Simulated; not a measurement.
**SrHfO₃: excitons and shallow donors from band masses and screening**

Method: DFT PBE, scalar-relativistic, plane waves, PAW.

Plane waves to 420 eV, a k mesh through Γ of 6×6×6 on the computed 5-atom cell and Gaussian smearing (0.02 eV); no spin polarisation.

Relaxed cell: Pm-3m, a = 4.150 Å, b = 4.150 Å, c = 4.150 Å, α = 90.00°, β = 90.00°, γ = 90.00°, 5 atoms in the primitive cell. Whether it is the stable form of this composition wasn't checked.

The calculation gives a Kohn–Sham gap of 3.77 eV, an electron mass of 0.486 mₑ and a hole mass of 1.31 mₑ (harmonic means over x, y, z and over the bands degenerate at each edge), and ε∞ = 4.52 (independent particles, mean of the diagonal).

Task: Estimate the binding energy and radius of a Wannier–Mott exciton and of a shallow donor, and say whether the hydrogenic model can hold.

Result: The reduced mass is μ = mₙmₕ/(mₙ + mₕ) = 0.354 mₑ, with mₙ and mₕ the band masses. With E_b = 13.606 eV × μ/ε² and a = 0.529 Å × ε/μ (μ in mₑ) the exciton has E_b = 236 meV and a = 6.8 Å. For a donor μ is the electron mass: 323 meV and 4.9 Å. The radius isn't large against the shortest lattice vector (4.15 Å), so the continuum picture is doubtful and the numbers are only a scale. In a polar crystal the ions screen too, so a state bound more weakly than an optical phonon feels the larger static constant, which lowers the energy and widens the orbit. The other way, the small Kohn–Sham gap and the missing local fields make ε∞ too large and the masses tend to be too light, which underbinds. The edges lie at different points of the zone, so the exciton is indirect.

Spin-orbit coupling is left out, which matters for the bands of heavy elements.

Symmetry holds off the tilts and polar distortions that many cubic perovskites undergo.

Cost: 4 runs of about 2.3 core-minutes in all, on Intel Xeon Platinum 8259CL (Skylake/Cascade Lake) (shared hosts).